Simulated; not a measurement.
# HgSe: the cost of one run

Code: an electronic-structure code. PAW datasets, plane waves. Computed at 0 K without zero-point motion; spin polarisation is off.

**1. The cell**

The unstrained cell was relaxed with r2SCAN+rVV10; in each strained cell the atoms were relaxed again with r2SCAN+rVV10. Names of k-points are those of the unstrained zone, where strain can split equivalent points. First state: no strain.

Space group P3_221 (No. 154), trigonal; conventional cell a = 4.300 Å, c = 9.806 Å, 26.17 Å³ an atom. Around Hg lie 2 Se at 2.52 Å; around Se lie 2 Hg at 2.52 Å.

Structure file:

```cif
data_structure
_symmetry_space_group_name_H-M 'P 1'
_symmetry_Int_Tables_number 1
_cell_length_a 4.2998
_cell_length_b 4.2998
_cell_length_c 9.8056
_cell_angle_alpha 90.000
_cell_angle_beta 90.000
_cell_angle_gamma 60.000
_cell_volume 157.00
loop_
_atom_site_label
_atom_site_type_symbol
_atom_site_fract_x
_atom_site_fract_y
_atom_site_fract_z
_atom_site_occupancy
Hg1 Hg 0.30165 0.69835 0.00000 1
Hg2 Hg 0.99983 0.30199 0.66667 1
Hg3 Hg 0.69801 0.00017 0.33333 1
Se1 Se 0.48643 0.51357 0.50000 1
Se2 Se 0.99983 0.48677 0.16667 1
Se3 Se 0.51323 0.00017 0.83333 1
```

**2. No strain: PBE**

input.yaml reads:

```yaml
crystal:
  lattice:
    - [3.7237615705, -2.1499193118, 0.0013336961]
    - [3.7237615705, 2.1499193118, 0.0013336961]
    - [-0.0035586501, 0.0, 9.8056429383]
  atoms:
    - { symbol: Hg, position: [0.3016482399, 0.6983517601, 0.0] }
    - { symbol: Hg, position: [-0.000170423, 0.3019863416, 0.6666673473] }
    - { symbol: Hg, position: [0.6980136584, 1.000170423, 0.3333326527] }
    - { symbol: Se, position: [0.4864273092, 0.5135726908, 0.5] }
    - { symbol: Se, position: [0.9998315637, 0.4867658383, 0.1666662993] }
    - { symbol: Se, position: [0.5132341617, 0.0001684363, 0.8333337007] }
kpoints:
  mp_grid: { grid: [12, 12, 4] }
  band_path:
    path:
      - [0.0, 0.0, 0.0]
      - [0.4999996138, 0.4999990988, -6.2675e-06]
      - [0.3333330758, 0.6666661517, -6.2675e-06]
      - [0.0, 0.0, 0.5]
      - [0.4999996138, 0.4999990988, 0.4999937325]
      - [0.3333330758, 0.6666661517, 0.4999937325]
      - [-0.052083, -0.052083, 0.395833]
    npoints: 1
hamiltonian:
  xc: pbe
scf:
  occupations: { method: fermi_dirac, width: 0.02 }
  n_extra_bands: 5
output:
  forces: true
  stress: true
  eigenvalues: true
```

Launch:

```bash
dft run input.yaml --threads 4 --pin off --max-ram 4608MiB --backend cpu --events-out ev --progress --plain --runs-dir out
```

Q: Estimate wall time and peak memory on 4 threads of Arm Neoverse V2, shared host.

About 20 s, with a peak of 0.77 GiB.
